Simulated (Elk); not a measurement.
# Doping LaCu2 through the nuclear charge of Cu

Fractional nuclear charges stand for the mean of neighbouring elements (the virtual-crystal approximation); no such atom exists.

The cell is held:

```
cell (Å)
  4.3450 0.0000 0.0000
  -2.1725 3.7629 0.0000
  0.0000 0.0000 3.8190
atom  nuclear charge  fractional position
  1  57.00  0.0000 0.0000 0.0000
  2  29.00  0.3333 0.6667 0.5000
  3  29.00  0.6667 0.3333 0.5000
```

The cell is entry 1524225 of the Crystallography Open Database, unrelaxed.

Level of theory: DFT with PBE, scalar-relativistic, in Elk 11.2.3 (with local patches); a Γ-centred 8×8×8 k mesh, Fermi–Dirac smearing of 0.054 eV, R·Kmax = 7.5, lmax = 8, sphere radii La 2.62, Cu 2.25 bohr, no spin polarisation. all-electron APW+lo with Dirac cores.

Spin–orbit coupling is left out of the bands (the Dirac cores keep it), which matters for the heavy atoms. Elk's basis wasn't converged run by run.

Atoms 2, 3 change charge, and the electrons follow. A fractional atom takes the basis of the next heavier element. The La 4d5/2 level counts as depth below the Fermi level (valence top where gapped). N(EF) comes from the interpolated density of states, gaps from the mesh and a band path.

```csv
charges,gap (eV),"N(EF), interpolated DOS (states/eV/atom)","sphere electrons − Z, atom 2",interstitial electrons,La 4d5/2 (eV)
28.70 (Ni–Cu),0.00,0.71,-1.096,5.047,95.80
29.00 (Cu),0.00,0.72,-1.110,5.061,95.85
29.15 (Cu–Zn),0.00,0.71,-1.121,5.077,95.84
29.20 (Cu–Zn),0.00,0.71,-1.126,5.085,95.85
host + 0.40 e on a uniform background,0.00,?,-1.068,5.298,?
```

Question: Fill in "N(EF), interpolated DOS (states/eV/atom)" for the row "host + 0.40 e on a uniform background".

Answer: 0.73.

Question: Fill in "La 4d5/2 (eV)" for the row "host + 0.40 e on a uniform background".

Answer: 95.86.

Question: One more run of the series gave gap (eV) = 0.00, N(EF), interpolated DOS (states/eV/atom) = 0.73, sphere electrons − Z, atom 2 = -1.104, interstitial electrons = 5.054, La 4d5/2 (eV) = 95.85. Which charges did it have?

Answer: 28.90 (Ni–Cu). Other candidates weren't computed, and some may come near.

Question: Test the rigid-band picture on the row 29.15 (Cu–Zn).

Answer: It adds 0.30 electrons a cell. With a mean N(EF) of 2.15 states/eV a cell, rigid bands would move the Fermi level by +0.14 eV. The La 4d5/2 level deepens by -0.01 eV. The two needn't agree, since the added charge also shifts the potential at the watched atom.

Cost: 6 timed runs behind this (inputs of 3 atoms) needed 53 to 59 s of wall time each (median 56 s), on one thread of Arm Neoverse V1. Launch command: `OMP_NUM_THREADS=1 elk`. The machines were shared, so the times are rough.
